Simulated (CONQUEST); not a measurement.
Crystal: Ge.

```xyz
8
Lattice="3.9976 0.0000 0.0000 0.0000 6.5994 0.0000 0.0000 0.0000 6.9240" Properties=species:S:1:pos:R:3 pbc="T T T"
Ge    0.0000    6.1843    4.6160
Ge    1.9988    6.1843    1.1540
Ge    0.0000    2.8846    2.3080
Ge    1.9988    2.8846    5.7700
Ge    0.0000    3.7148    4.6160
Ge    1.9988    3.7148    1.1540
Ge    0.0000    0.4151    2.3080
Ge    1.9988    0.4151    5.7700
```

This isn't the form of Ge at room conditions, which is diamond.

```yaml
Program: CONQUEST 1.3
Task: single point
Functional: PBEsol
Potentials_or_basis: PseudoDojo NC PBEsol, DZP, grid cutoff 120 Ha
k_mesh: 7 × 4 × 4
Occupations: fermi-dirac, width 0.05 eV
Spin: no spin polarisation
```

On this cell: pressure 0.5 GPa; largest force 0.025 eV/Å; band gap on the k mesh 0.12 eV.

The same run follows on a disturbed copy (atoms moved at random, drawn with an rms of 0.05 Å):

```
Ge
1.0
     3.99759    0.00000    0.00000
     0.00000    6.59938    0.00000
     0.00000    0.00000    6.92402
Ge
8
Direct
  0.00087 0.93959 0.66402
  0.50087 0.93959 0.16402
  0.00037 0.43330 0.33882
  0.50037 0.43330 0.83882
  0.49871 0.56725 0.17181
  0.99871 0.56725 0.67181
  0.49034 0.06117 0.83656
  0.99034 0.06117 0.33656
```

**Question.** What changes?

**Answer.** The energy moves by +7.5 meV/atom; pressure 0.5 GPa; largest force 0.636 eV/Å; band gap on the k mesh 0.10 eV.

Forces in eV/Å, atoms in the order of the input:
```
Ge  -0.420 -0.150  0.454
Ge  -0.420 -0.150  0.454
Ge  -0.082  0.372 -0.020
Ge  -0.082  0.372 -0.020
Ge   0.072 -0.367 -0.008
Ge   0.072 -0.367 -0.008
Ge   0.420  0.144 -0.435
Ge   0.420  0.144 -0.435
```

Stress tensor (GPa, compression positive):
```
-0.10  0.44  0.46
 0.44  0.66 -0.36
 0.46 -0.36  0.96
```

Caveats: the box holds several primitive cells, so bands are folded and the points are those of the box's own zone; an odd mesh through Γ misses points on the zone boundary, where band edges often lie; the basis of atomic orbitals isn't converged, which shifts pressures, moduli and gaps.

Of two timed runs behind this (PBEsol single point), the shorter took 3.3 min of wall time and the longer 3.6 min, on one thread of Intel Xeon at 2.5 GHz (Skylake/Cascade Lake). Launch command: `OMP_NUM_THREADS=1 Conquest`. The hosts were shared with other jobs, which can slow a run.
